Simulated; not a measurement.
# FeSe2 (Pnnm)

Level of theory: DFT PBE, scalar-relativistic, plane waves, PAW.

Cutoff 420 eV; k points 8×6×10 on the computed 6-atom cell (Γ-centred); Gaussian smearing, width 0.02 eV; no spin polarisation.

The structure is relaxed at this level of theory with its symmetry kept.

It takes space group Pnnm (No. 58, orthorhombic). The conventional cell has a = 4.803 Å, b = 5.777 Å, c = 3.599 Å, α = 90.00°, β = 90.00°, γ = 90.00°. Fe (site symmetry 2/m) is surrounded by 6 Se at 2.37 to 2.38 Å. Se (site symmetry m) is surrounded by 3 Fe at 2.37 to 2.38 Å and 1 Se at 2.60 Å.

| Item | Value |
| --- | --- |
| Volume per atom | 112.3 bohr³ |
| Formation energy from the elements' standard states (uncorrected) | -0.357 eV/atom |
| Kohn–Sham band gap | 0.35 eV |
| Löwdin character of the top 1 eV of the valence band | Fe 3d 86 %, Se 4p 11 % |
| Löwdin character of the lowest 1 eV of the conduction band | Fe 3d 54 %, Se 4p 37 % (semilocal functionals without a Hubbard U place empty 3d levels too low) |
| Bader charges (e) | Fe (2 in the cell) 0.52, Se (4 in the cell) -0.26 |

A ferromagnetic start lost its moments in a first run, so spin was left out; other magnetic orders weren't tried.

Cost: 1 run of about 7.6 core-minutes, on Intel Xeon Processor @ 2.50GHz (Skylake/Cascade Lake) (shared hosts).